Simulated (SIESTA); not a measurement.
The system is Ti3Sn.

```
Sn Ti
1.0
     4.15693    0.00000    0.00000
     0.00000    4.15693    0.00000
     0.00000    0.00000    4.15693
Sn Ti
1 3
Direct
  0.00000 0.00000 0.00000
  0.00000 0.50000 0.50000
  0.50000 0.00000 0.50000
  0.50000 0.50000 0.00000
```

Measurements of this composition are mostly on another form, of space group No. 194.

| Property | Result |
| --- | --- |
| Program | SIESTA 5.4.2 |
| Task | single point |
| Functional | PBEsol |
| Potentials or basis | PseudoDojo 0.4 standard (PBEsol files) |
| Basis | DZP (energy shift 0.003 Ry; two zetas on semicore shells) |
| Grid cutoff | 800 Ry |
| Energy shift | 0.003 Ry |
| k mesh | 7 × 7 × 7 |
| Occupations | fermi-dirac, width 0.05 eV |
| Spin | no spin polarisation |

On this cell: pressure -3.1 GPa; largest force zero by symmetry; band gap on the k mesh none (metal or under the smearing width).

The same run follows on a disturbed copy (atoms moved at random, drawn with an rms of 0.05 Å):

```
Sn Ti
1.0
     4.15693    0.00000    0.00000
     0.00000    4.15693    0.00000
     0.00000    0.00000    4.15693
Sn Ti
1 3
Direct
  0.99729 0.99839 0.98779
  0.00525 0.49918 0.50469
  0.50867 0.00175 0.49692
  0.50118 0.50941 0.99416
```

Question: What changes?

Answer: The energy (extrapolated to zero smearing) moves by +7.6 meV/atom; pressure -2.8 GPa; largest force 0.593 eV/Å; band gap on the k mesh none (metal or under the smearing width).

Forces on the atoms (eV/Å):
```
Sn   0.296  0.213  0.467
Ti  -0.040  0.108 -0.424
Ti  -0.289  0.013 -0.090
Ti   0.030 -0.333  0.045
```

Stress tensor (GPa, compression positive):
```
-2.88  0.02  0.09
 0.02 -2.82 -0.02
 0.09 -0.02 -2.84
```

Caveats: the basis of atomic orbitals isn't converged, which shifts pressures, moduli and gaps.

Of two timed runs behind this (PBEsol single point; inputs of 4 atoms), the shorter took 2.5 min of wall time and the longer 2.6 min, on one thread of Arm Neoverse V2. Launch command: `siesta Ti3Sn.fdf > Ti3Sn.out 2>&1`. The hosts were shared with other jobs, which can slow a run.
